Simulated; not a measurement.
## HgTe (Coloradoite) under changes of volume

One of the cells (33.215 Å³/atom); the others are scaled copies at fixed shape and fractional positions:

```
Hg Te
1.0
     0.00000    3.21450    3.21450
     3.21450    0.00000    3.21450
     3.21450    3.21450    0.00000
Hg Te
1 1
Direct
  0.00000 0.00000 0.00000
  0.75000 0.75000 0.75000
```

| Item | Value |
| --- | --- |
| Program | unnamed code |
| Functional | r2SCAN |
| Potentials or basis | all-electron LAPW, scalar-relativistic |
| Cutoff | 262 eV (chosen from the basis error) |
| Basis error allowed | 0.001 eV/atom |
| k mesh | 7 × 7 × 7 |
| Occupations | fermi-dirac, width 0.05 eV |
| Spin | no spin polarisation |

```csv
volume (Å³/atom),energy over the lowest point (meV/atom),pressure (GPa)
31.223,83.69,7.2
31.887,57.18,5.7
32.551,36.47,4.4
33.215,?,?
33.880,9.98,2.1
34.544,3.15,1.2
35.208,0.00,0.4
```

Task: What does the run at 33.215 Å³/atom give?

Result: Energy over the lowest point 20.92 meV/atom; pressure 3.2 GPa.

Worked out: A Birch-Murnaghan fit of order 3 (a polynomial in V^(-2/3)) to the other rows has its minimum at 35.51 Å³/atom, just outside them, with B0 = V·E''(V) = 40 GPa and B' = 5.1. It gives 20.93 meV/atom at 33.215 Å³/atom, against the run's 20.92, and -dE/dV = 3.2 GPa, against 3.2.

Energies are extrapolated to zero smearing.

Time and hardware: 7 timed runs behind this (r2SCAN single point; inputs of 2 atoms) needed 21 to 23 s of wall time each (median 22 s), on one thread of AMD EPYC 7R43 (Zen 3). Launch command: `dft run input.yaml --threads 1 --pin off --max-ram 3072MiB --backend cpu --events-out ev --progress --plain --runs-dir out`. The hosts were shared with other jobs. The program was a development build.
